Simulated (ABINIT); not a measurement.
# MgTl (Pm-3m) in ABINIT: settings compared, part 2 of 3

ABINIT 10.8.3 (patched build). The steps go on from the part before.

### Step 3. Phonons, LDA (cell relaxed at zero pressure by an earlier run)

Input file run.abi:

```
# Datasets
ndtset 2

# Pseudopotentials
pp_dirpath "./"
pseudos "Tl.upf, Mg.upf"

# Structure
acell 3*1.0 Angstrom
rprim
     3.5751506700     0.0000000000     0.0000000000
     0.0000000000     3.5751506700     0.0000000000
     0.0000000000     0.0000000000     3.5751506700
ntypat 2
znucl 81 12
natom 2
typat 1 2
chkprim 0
chksymtnons 0
tolsym 1.0e-6
xred
            1/2            1/2            1/2
            0.0            0.0            0.0

# Plane-wave basis
ecut 42.0
ecutsm 0.5

# k points
ngkpt 8 8 8
nshiftk 1
shiftk 0.0 0.0 0.0

# Exchange and correlation
ixc 7

# Bands and occupations
nband 20
occopt 3
tsmear 0.00734986

# SCF cycle
nstep 80

# Output
prteig 0
prtebands 0
prtwf 0
prtden 0
prtpot 0

# Dataset 1: ground state
kptopt1 1
tolvrs1 1.0e-15
prtwf1 1
tolwfr1 1.0e-14
nbdbuf1 4
nline1 6

# Dataset 2: response at q = 0 to atomic displacements
rfphon2 1
rfatpol2 1 2
rfdir2 1 1 1
getwfk2 1
kptopt2 2
nqpt2 1
qpt2 0.0 0.0 0.0
tolvrs2 1.0e-8
```

Input file mrgddb.in:

```
merged_DDB
MgTl
2
runo_DS1_DDB
runo_DS2_DDB
```

Input file anaddb.abi:

```
ddb_filepath "merged_DDB"
output_file "anaddb.abo"
outdata_prefix "ana"
asr 2
chneut 0
dipdip 0
dieflag 0
enunit 0
eivec 1
nph1l 1
qph1l 0.0 0.0 0.0 1.0
```

Potentials or basis: PseudoDojo NC SR LDA v0.4.1 standard.

Launch:

```bash
$ abinit run.abi > log 2>&1
$ mrgddb < mrgddb.in > mrgddb.log 2>&1
$ anaddb anaddb.abi > anaddb.log 2>&1
```

run.abo:

```text
.Version 10.8.3 of ABINIT
 DATASET    1 : space group Pm -3 m (#221); Bravais cP (primitive cubic)
================================================================================
 Values of the parameters that define the memory need for DATASET  1.
     intxc =       0    ionmov =       0      iscf =       7    lmnmax =       6
     lnmax =       6     mgfft =      40  mpssoang =       3    mqgrid =    3001
     natom =       2  nloc_mem =       1    nspden =       1   nspinor =       1
    nsppol =       1      nsym =      48    n1xccc =    2501    ntypat =       2
    occopt =       3   xclevel =       1
       mpw =        4032          nfft =       64000          nkpt =          35
================================================================================
================================================================================

 DATASET    2 : space group Pm -3 m (#221); Bravais cP (primitive cubic)
================================================================================
 Values of the parameters that define the memory need for DATASET  2 (RF).
     intxc =       0      iscf =       7    lmnmax =       6     lnmax =       6
     mgfft =      40  mpssoang =       3    mqgrid =    3001     natom =       2
  nloc_mem =       1    nspden =       1   nspinor =       1    nsppol =       1
      nsym =      48    n1xccc =    2501    ntypat =       2    occopt =       3
   xclevel =       1
      nfft =       64000          nkpt =         260
================================================================================
================================================================================

--------------------------------------------------------------------------------
------------- Echo of variables that govern the present computation ------------
--------------------------------------------------------------------------------
 -outvars: echo values of preprocessed input variables --------
            acell      1.8897261259E+00  1.8897261259E+00  1.8897261259E+00 Bohr
              amu      2.04383300E+02  2.43050000E+01
          chkprim           0
      chksymtnons           0
             ecut      4.20000000E+01 Hartree
           ecutsm      5.00000000E-01 Hartree
           getwfk1          0
           getwfk2          1
                       outvar_i_n : Printing only first  50 k-points.
              ixc           7
           jdtset        1    2
                       outvar_i_n : Printing only first  50 k-points.
           kptopt1          1
           kptopt2          2
         kptrlatt        8    0    0      0    8    0      0    0    8
          kptrlen      5.40484450E+01
            natom           2
            nband1         20
            nband2         20
           nbdbuf1          4
           nbdbuf2          2
           ndtset           2
            ngfft          40      40      40
             nkpt1         35
             nkpt2        260
            nline1          6
            nline2          4
             nqpt1          0
             nqpt2          1
            nstep          80
             nsym          48
           ntypat           2
                       prtocc : prtvol=0, do not print more k-points.
           occopt           3
        optdriver1          0
        optdriver2          1
           prtden           0
        prtebands           0
           prteig           0
            prtwf1          1
            prtwf2          0
           rfphon1          0
           rfphon2          1
            rprim      3.5751506700E+00  0.0000000000E+00  0.0000000000E+00
[... 260 lines left out ...]

--- !BeginCycle
iteration_state: {dtset: 2, }
solver: {iscf: 7, nstep: 80, nline: 4, wfoptalg: 0, }
tolerances: {tolvrs: 1.00E-08, }
...

     iter   2DEtotal(Ha)        deltaE(Ha) residm    vres2
-ETOT  1   2.5572311608668     -7.042E+03 1.368E+01 1.808E+02
 ETOT  2  0.88628730024459     -1.671E+00 2.259E-01 1.003E+02
 ETOT  3  0.85807014329396     -2.822E-02 3.785E-02 3.451E+00
 ETOT  4  0.85726532984711     -8.048E-04 1.198E-02 3.056E-01
 ETOT  5  0.85709342076109     -1.719E-04 9.281E-03 1.496E-03
 ETOT  6  0.85709287968996     -5.411E-07 1.463E-03 2.858E-05
 ETOT  7  0.85709286506892     -1.462E-08 7.077E-04 4.602E-07
 ETOT  8  0.85709286480699     -2.619E-10 2.303E-04 2.700E-09

 At SCF step    8       vres2   =  2.70E-09 < tolvrs=  1.00E-08 =>converged.
================================================================================

 ----iterations are completed or convergence reached----

 Mean square residual over all n,k,spin=   23.104E-08; max=  23.034E-05

 2DEtotal=    0.8570928648E+00 Ha. Also 2DEtotal=    0.233226849929E+02 eV
    (2DErelax=   -7.0433633777E+03 Ha. 2DEnonrelax=    7.0442204706E+03 Ha)
    (  non-var. 2DEtotal :    8.5708728944E-01 Ha)

--------------------------------------------------------------------------------
 Perturbation wavevector (in red.coord.)   0.000000  0.000000  0.000000
 Perturbation : displacement of atom   2   along direction   1
 Found     8 symmetries that leave the perturbation invariant.
 symkpt : the number of k-points, thanks to the symmetries,
 is reduced to    75 .

--------------------------------------------------------------------------------

--------------------------------------------------------------------------------

 dfpt_looppert : total number of electrons, from k and k+q
  fully or partially occupied states are    2.300000E+01 and    2.300000E+01.
 Initialisation of the first-order wave-functions :
  ireadwf=   0

--- !BeginCycle
iteration_state: {dtset: 2, }
solver: {iscf: 7, nstep: 80, nline: 4, wfoptalg: 0, }
tolerances: {tolvrs: 1.00E-08, }
...

     iter   2DEtotal(Ha)        deltaE(Ha) residm    vres2
-ETOT  1   1.4230059065940     -1.209E+04 1.248E+01 1.068E+02
 ETOT  2  0.89001056179222     -5.330E-01 5.318E-01 2.115E+01
 ETOT  3  0.87940690963296     -1.060E-02 6.995E-03 1.618E+00
 ETOT  4  0.87902616087194     -3.807E-04 2.699E-03 6.490E-03
 ETOT  5  0.87902427363770     -1.887E-06 3.574E-04 1.570E-04
 ETOT  6  0.87902423450214     -3.914E-08 3.284E-04 7.068E-07
 ETOT  7  0.87902423427840     -2.237E-10 5.054E-05 1.915E-08
 ETOT  8  0.87902423408923     -1.892E-10 3.934E-05 6.142E-10

 At SCF step    8       vres2   =  6.14E-10 < tolvrs=  1.00E-08 =>converged.
================================================================================

 ----iterations are completed or convergence reached----

 Mean square residual over all n,k,spin=   33.375E-09; max=  39.336E-06

 2DEtotal=    0.8790242341E+00 Ha. Also 2DEtotal=    0.239194679533E+02 eV
    (2DErelax=   -1.2088852176E+04 Ha. 2DEnonrelax=    1.2089731200E+04 Ha)
    (  non-var. 2DEtotal :    8.7901934895E-01 Ha)

================================================================================

 ---- first-order wavefunction calculations are completed ----

 ==> Compute Derivative Database <==

  Dynamical matrix, in cartesian coordinates,
   if specified in the inputs, asr has been imposed
     j1       j2             matrix element
  dir pert dir pert     real part    imaginary part

   1    1   1    1         0.0187904164         0.0000000000
   1    1   1    2        -0.0187904164         0.0000000000

   2    1   2    1         0.0187904164         0.0000000000
   2    1   2    2        -0.0187904164         0.0000000000
[... 10 lines left out ...]
   3    2   3    1        -0.0187895245         0.0000000000
   3    2   3    2         0.0187895245         0.0000000000

  Phonon wavevector (reduced coordinates) :  0.00000  0.00000  0.00000
 Phonon energies in Hartree :
   0.000000E+00  0.000000E+00  0.000000E+00  6.888591E-04  6.888591E-04
   6.888591E-04
 Phonon frequencies in cm-1    :
   0.000000E+00  0.000000E+00  0.000000E+00  1.511871E+02  1.511871E+02
   1.511871E+02

== END DATASET(S) ==============================================================
================================================================================

 -outvars: echo values of variables after computation  --------
            acell      1.8897261259E+00  1.8897261259E+00  1.8897261259E+00 Bohr
           etotal1    -1.1996500050E+02
           etotal2     8.7902423409E-01
            fcart1    -0.0000000000E+00 -0.0000000000E+00 -0.0000000000E+00
                      -0.0000000000E+00 -0.0000000000E+00 -0.0000000000E+00
            fcart2     0.0000000000E+00  0.0000000000E+00  0.0000000000E+00
                       0.0000000000E+00  0.0000000000E+00  0.0000000000E+00
            rprim      3.5751506700E+00  0.0000000000E+00  0.0000000000E+00
                       0.0000000000E+00  3.5751506700E+00  0.0000000000E+00
                       0.0000000000E+00  0.0000000000E+00  3.5751506700E+00
           strten1     8.3357008841E-06  8.3357008841E-06  8.3357008841E-06
                       0.0000000000E+00  0.0000000000E+00  0.0000000000E+00
           strten2     0.0000000000E+00  0.0000000000E+00  0.0000000000E+00
                       0.0000000000E+00  0.0000000000E+00  0.0000000000E+00
           xangst      1.7875753350E+00  1.7875753350E+00  1.7875753350E+00
                       0.0000000000E+00  0.0000000000E+00  0.0000000000E+00
             xred      5.0000000000E-01  5.0000000000E-01  5.0000000000E-01
                       0.0000000000E+00  0.0000000000E+00  0.0000000000E+00
 Calculation completed.
```

Wall time 4.7 min (1 thread of Arm Neoverse V2, shared host); peak memory 0.39 GiB.

What came out:

| Item | Value |
| --- | --- |
| Free energy | -3264.4140 eV |
| Pressure | -0.2 GPa |
| Band gap on the k mesh | none (metal or under the smearing width) |
| Highest phonon frequency at Γ | 151 cm⁻¹ |

Phonon frequencies in cm⁻¹ (negative: imaginary):
```tsv
q point	frequencies
(0.000, 0.000, 0.000)	0 0 0 151 151 151
```

The run has no spin-orbit coupling, so splittings on Tl are missing.

(Part 2 of 3 ends here.)
